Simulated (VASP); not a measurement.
# SbI3 (R-3) in VASP: further runs, part 2 of 2

VASP 6.6.1.

### Step 3. Electric field gradients, PBEsol, spin-orbit coupling, no magnetisation

The input, INCAR:

```
  ALGO = Fast
  EDIFF = 1E-7
  ENCUT = 520
  GGA = PS
  GGA_COMPAT = False
  ISIF = 2
  ISMEAR = -1
  LASPH = True
  LCHARG = False
  LEFG = True
  LNONCOLLINEAR = True
  LORBIT = 11
  LREAL = False
  LSORBIT = True
  LWAVE = False
  MAGMOM = 0 0 0 0 0 0 0 0 0 0 0 0 0 0 0 0 0 0 0 0 0 0 0 0
  NELM = 60
  PREC = Accurate
  SIGMA = 0.02
```

The input, KPOINTS:

```
k-points
0
Gamma
  4 4 4
```

The input, POSCAR:

```
SbI3
1.0
    3.7400000000      2.1592900068      6.9666666667
   -3.7400000000      2.1592900068      6.9666666667
    0.0000000000     -4.3185800135      6.9666666667
Sb I
2 6
Direct
    0.1820000000      0.1820000000      0.1820000000
    0.8180000000      0.8180000000      0.8180000000
    0.4220000000      0.0785000000      0.7410000000
    0.7410000000      0.4220000000      0.0785000000
    0.0785000000      0.7410000000      0.4220000000
    0.5780000000      0.9215000000      0.2590000000
    0.2590000000      0.5780000000      0.9215000000
    0.9215000000      0.2590000000      0.5780000000
```

Potentials or basis: VASP PAW PBE potentials, release 64 (Sb, I).

Command:

```
$ cat potpaw_PBE.64/Sb/POTCAR potpaw_PBE.64/I/POTCAR > POTCAR
$ mpirun -np 1 vasp_ncl > vasp.out
```

OUTCAR:

```text
EDIFF = 1E-7
   ENCUT = 520
   GGA = PS
   ISIF = 2
   ISMEAR = -1
   LASPH = True
   LNONCOLLINEAR = True
   LORBIT = 11
   LREAL = False
   LSORBIT = True
   NELM = 60
   PREC = Accurate

 ion  position               nearest neighbor table
   1  0.182  0.182  0.182-   8 2.87   6 2.87   7 2.87   3 3.31   4 3.31   5 3.31
   2  0.818  0.818  0.818-   5 2.87   3 2.87   4 2.87   6 3.31   7 3.31   8 3.31
   3  0.422  0.078  0.741-   2 2.87   1 3.31
   4  0.741  0.422  0.078-   2 2.87   1 3.31
   5  0.078  0.741  0.422-   2 2.87   1 3.31
   6  0.578  0.922  0.259-   1 2.87   2 3.31
   7  0.259  0.578  0.922-   1 2.87   2 3.31
   8  0.922  0.259  0.578-   1 2.87   2 3.31

  LATTYP: Found a trigonal (rhomboedric) cell.
 ALAT       =     8.1966198996
 COS(alpha) =     0.5836068198

  Lattice vectors:

 A1 = (   3.7400000000,   2.1592900068,   6.9666666667)
 A2 = (  -3.7400000000,   2.1592900068,   6.9666666667)
 A3 = (   0.0000000000,  -4.3185800135,   6.9666666667)

Analysis of symmetry for initial positions (statically):
=====================================================================
 Subroutine PRICEL returns:
 Original cell was already a primitive cell.

 Routine SETGRP: Setting up the symmetry group for a
 trigonal (rhombohedral) supercell.

 Subroutine GETGRP returns: Found  6 space group operations
 (whereof  6 operations were pure point group operations)
 out of a pool of 12 trial point group operations.

The static configuration has the point symmetry S_6 .

Analysis of symmetry for dynamics (positions and initial velocities):
=====================================================================
 Subroutine PRICEL returns:
 Original cell was already a primitive cell.
[... 1170 lines left out ...]
   3       1.117       0.780       1.000
   4       1.117       0.780       1.000
   5       1.117       0.780       1.000
   6       1.117       0.780       1.000
   7       1.117       0.780       1.000
   8       1.117       0.780       1.000
----------------------------------------------------------------------

 Spin-Orbit-Coupling matrix elements

 Ion:    1  E_soc:     -0.1111828
 l=   1
     0.0000000    -0.0183393    -0.0176992
    -0.0183393     0.0000000    -0.0183393
    -0.0176992    -0.0183393     0.0000000
 l=   2
     0.0000000    -0.0000949     0.0000000    -0.0000949    -0.0003027
    -0.0000949     0.0000000    -0.0002053    -0.0001209    -0.0000949
     0.0000000    -0.0002053     0.0000000    -0.0002053     0.0000000
    -0.0000949    -0.0001209    -0.0002053     0.0000000    -0.0000949
    -0.0003027    -0.0000949     0.0000000    -0.0000949     0.0000000
 l=   3
     0.0000000     0.0000000     0.0000000     0.0000000     0.0000000     0.0000000     0.0000000
     0.0000000     0.0000000     0.0000000     0.0000000     0.0000000     0.0000000     0.0000000
     0.0000000     0.0000000     0.0000000     0.0000000     0.0000000     0.0000000     0.0000000
     0.0000000     0.0000000     0.0000000     0.0000000     0.0000000     0.0000000     0.0000000
[... 129 lines left out ...]
 l=   2
     0.0000000    -0.0000018     0.0000000    -0.0000005    -0.0000033
    -0.0000018     0.0000000     0.0000033     0.0000019    -0.0000006
     0.0000000     0.0000033     0.0000000    -0.0000043     0.0000000
    -0.0000005     0.0000019    -0.0000043     0.0000000    -0.0000010
    -0.0000033    -0.0000006     0.0000000    -0.0000010     0.0000000
 l=   3
     0.0000000     0.0000000     0.0000000     0.0000000     0.0000000     0.0000000     0.0000000
     0.0000000     0.0000000     0.0000000     0.0000000     0.0000000     0.0000000     0.0000000
     0.0000000     0.0000000     0.0000000     0.0000000     0.0000000     0.0000000     0.0000000
     0.0000000     0.0000000     0.0000000     0.0000000     0.0000000     0.0000000     0.0000000
     0.0000000     0.0000000     0.0000000     0.0000000     0.0000000     0.0000000     0.0000000
     0.0000000     0.0000000     0.0000000     0.0000000     0.0000000     0.0000000     0.0000000
     0.0000000     0.0000000     0.0000000     0.0000000     0.0000000     0.0000000     0.0000000

 total charge

# of ion       s       p       d       tot
------------------------------------------
    1        1.327   0.883   0.054   2.264
    2        1.327   0.883   0.054   2.264
    3        1.521   2.717   0.016   4.254
    4        1.521   2.717   0.016   4.254
    5        1.521   2.717   0.016   4.254
    6        1.521   2.717   0.016   4.254
    7        1.521   2.717   0.016   4.254
    8        1.521   2.717   0.016   4.254
--------------------------------------------------
tot         11.779  18.069   0.205  30.053

 magnetization (x)

# of ion       s       p       d       tot
------------------------------------------
    1       -0.000   0.000   0.000   0.000
    2       -0.000   0.000   0.000   0.000
    3        0.000   0.000   0.000   0.000
    4        0.000   0.000  -0.000   0.000
    5       -0.000  -0.000   0.000  -0.000
    6        0.000   0.000   0.000   0.000
    7        0.000   0.000  -0.000   0.000
    8       -0.000  -0.000   0.000  -0.000
--------------------------------------------------
tot         -0.000   0.000   0.000  -0.000

 magnetization (y)

# of ion       s       p       d       tot
------------------------------------------
    1        0.000   0.000  -0.000   0.000
    2        0.000   0.000  -0.000   0.000
    3       -0.000  -0.000   0.000  -0.000
    4        0.000   0.000  -0.000   0.000
    5        0.000   0.000  -0.000   0.000
    6       -0.000  -0.000   0.000  -0.000
    7        0.000   0.000  -0.000   0.000
    8        0.000   0.000  -0.000   0.000
--------------------------------------------------
tot         -0.000  -0.000   0.000  -0.000

 magnetization (z)

# of ion       s       p       d       tot
------------------------------------------
    1        0.000   0.000  -0.000   0.000
    2        0.000   0.000  -0.000   0.000
    3       -0.000  -0.000   0.000  -0.000
    4       -0.000  -0.000   0.000  -0.000
    5       -0.000  -0.000   0.000  -0.000
    6       -0.000  -0.000   0.000  -0.000
    7       -0.000  -0.000   0.000  -0.000
    8       -0.000  -0.000   0.000  -0.000
--------------------------------------------------
tot         -0.000  -0.000   0.000  -0.000
```

stdout:

```text
POSCAR found type information on POSCAR SbI
 POSCAR found :  2 types and       8 ions
 scaLAPACK will be used
 -----------------------------------------------------------------------------
|                                                                             |
|                                                                             |
|     You enforced a specific xc type in the INCAR file but a different       |
|     I HOPE YOU KNOW WHAT YOU ARE DOING!                                     |
|                                                                             |
 -----------------------------------------------------------------------------

 LDA part: xc-table for (Slater+PW92), standard interpolation
 POSCAR, INCAR and KPOINTS ok, starting setup
 FFT: planning ... GRIDC
 FFT: planning ... GRID_SOFT
 FFT: planning ... GRID
 WAVECAR not read
 entering main loop
ion   1

ion   2

ion   3
     0.0000584    -0.3062632     0.8623962     0.1905360    -1.3534508    -1.2974339
     0.0000804    -0.3062632     0.8623962     0.1905360    -1.3534508    -1.2974339
     0.0001108    -0.3062632     0.8623962     0.1905360    -1.3534508    -1.2974339
     0.0001525    -0.3062632     0.8623962     0.1905360    -1.3534508    -1.2974338
[... 56 lines left out ...]
     0.0000584  -187.0675133   151.1581586    35.3083247   266.2550493   176.0972933
     0.0000804  -187.0440999   151.1391825    35.3039876   266.2217016   176.0753348
     0.0001108  -187.0070783   151.1091752    35.2971344   266.1689691   176.0406190
     0.0001525  -186.9487867   151.0619246    35.2863517   266.0859361   175.9859664
```

Run time: 16 min. Hardware: 1 thread of AMD EPYC 9R45 (Zen 5), shared host; peak memory 1.6 GiB.

Results:

```
Free energy                                           : -23.1127 eV
Pressure                                              : -0.4 GPa
Largest force                                         : 0.350 eV/Å
Valence electrons inside the program's atomic spheres : Sb 2.26; I 4.25
```

Forces in eV/Å, atoms in the order of the input:
```
Sb   0.000  0.000 -0.350
Sb   0.000  0.000  0.350
I   -0.021 -0.119  0.037
I    0.113  0.041  0.037
I   -0.092  0.078  0.037
I    0.021  0.119 -0.037
I   -0.113 -0.041 -0.037
I    0.092 -0.078 -0.037
```

Electric field gradients, principal values (V/Å²):
```csv
atom,Vxx,Vyy,Vzz
1 Sb,16.724,16.724,-33.447
2 Sb,16.724,16.724,-33.447
3 I,-50.734,-411.119,461.853
4 I,-50.734,-411.119,461.853
5 I,-50.734,-411.119,461.853
6 I,-50.734,-411.119,461.853
7 I,-50.734,-411.119,461.853
8 I,-50.734,-411.119,461.853
```

Caveat: the PAW data sets were made with another functional, which shifts forces and pressure a little.
